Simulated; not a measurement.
# Al-27 fingerprints of the forms of LiAlSiO4

Computed with an electronic-structure code: DFT, PBE, plane waves and PAW, scalar-relativistic, 420 eV cutoff. Q(Al-27) = 146.6 mb, I = 5/2. The cells come from the COD and the Materials Project (computed, not necessarily observed phases), with the atoms as given or relaxed (PBE, cell held). Spin–orbit coupling is left out.

Question: Rank the structures by their largest Al-27 |C_Q|, smallest first.
A.
LiAlSiO4
Space group R3:H (No. 146); a = 13.5320, c = 9.0440 Å, γ = 120.00°.

```
site  Wyckoff  site symmetry       x       y       z
 Li1       9b              1  0.9832  0.1894  0.2494
 Li4       9b              1  0.0206  0.8104  0.7523
 Al7       9b              1  0.1368  0.4519  0.5842
Al10       9b              1  0.7916  0.9884  0.4175
Si13       9b              1  0.8629  0.5461  0.4168
Si16       9b              1  0.2086  0.0110  0.5834
 O19       9b              1  0.9144  0.1233  0.4415
 O22       9b              1  0.0977  0.8820  0.5673
 O25       9b              1  0.9321  0.1325  0.7407
 O28       9b              1  0.0675  0.8672  0.2435
 O31       9b              1  0.2302  0.7792  0.7324
 O34       9b              1  0.7620  0.2141  0.2778
 O37       9b              1  0.0023  0.3250  0.5841
 O40       9b              1  0.9883  0.6628  0.4164
```
B.
LiAlSiO4
Space group P2 (No. 3); a = 5.2902, b = 11.3220, c = 5.3001 Å, β = 119.83°.

```csv
site,Wyckoff,site symmetry,x,y,z
Li1,1a,2,0.0000,0.3356,0.0000
Li2,1a,2,0.0000,0.8038,0.0000
Li3,1a,2,0.0000,0.0283,0.0000
Al4,1d,2,0.5000,0.3374,0.5000
Al5,1d,2,0.5000,0.8324,0.5000
Al6,1c,2,0.5000,0.9973,0.0000
Si7,1c,2,0.5000,0.4998,0.0000
Si8,1b,2,0.0000,0.1703,0.5000
Si9,1b,2,0.0000,0.6627,0.5000
O10,2e,1,0.1970,0.0872,0.7824
O11,2e,1,0.2234,0.5814,0.7769
O12,2e,1,0.1846,0.2537,0.3958
O13,2e,1,0.1869,0.7440,0.3992
O14,2e,1,0.6149,0.4180,0.8230
O15,2e,1,0.6477,0.9152,0.8236
```

Answer: A (2.98 MHz), B (6.85 MHz).

Of two timed runs behind this (inputs of 21 to 42 atoms), the shorter needed 70 s of wall time and the longer 6.3 min, on one thread of Arm Neoverse V2. Launch command of the longer: `dft run input.yaml --threads 1 --pin off --max-ram 3072MiB --backend cpu --events-out ev --progress --plain --runs-dir out`. The hosts were shared with other jobs. The program was a development build.
